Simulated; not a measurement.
MoWSe$_{4}$ (space group P-6m2) relaxed with several functionals (plane waves to 420 eV, scalar-relativistic PAW, no spin-orbit coupling, symmetry kept). The database cell has 22.89 Å³/atom; its temperature or method isn't stated, so the comparison with it is no error of the functional. No moments.

```csv
functional,conventional cell,V (Å³/atom),against the database cell (%),gap on mesh (eV),largest moment (μB)
PBE+D3(BJ),"a = 3.278 Å, b = 3.278 Å, c = 12.765 Å, α = 90.00°, β = 90.00°, γ = 120.00°",19.79,-13.5,0.91,0.00
PBEsol,"a = 3.270 Å, b = 3.270 Å, c = 13.173 Å, α = 90.00°, β = 90.00°, γ = 120.00°",20.33,-11.2,1.04,0.00
PBE,"a = 3.320 Å, b = 3.320 Å, c = 15.239 Å, α = 90.00°, β = 90.00°, γ = 120.00°",24.25,5.9,1.22,0.00
```

Time and hardware: 3 of the runs behind this (inputs of 6 atoms) took 61 s to 11 min of wall time each, on one thread (processor not recorded). The program was a development build.
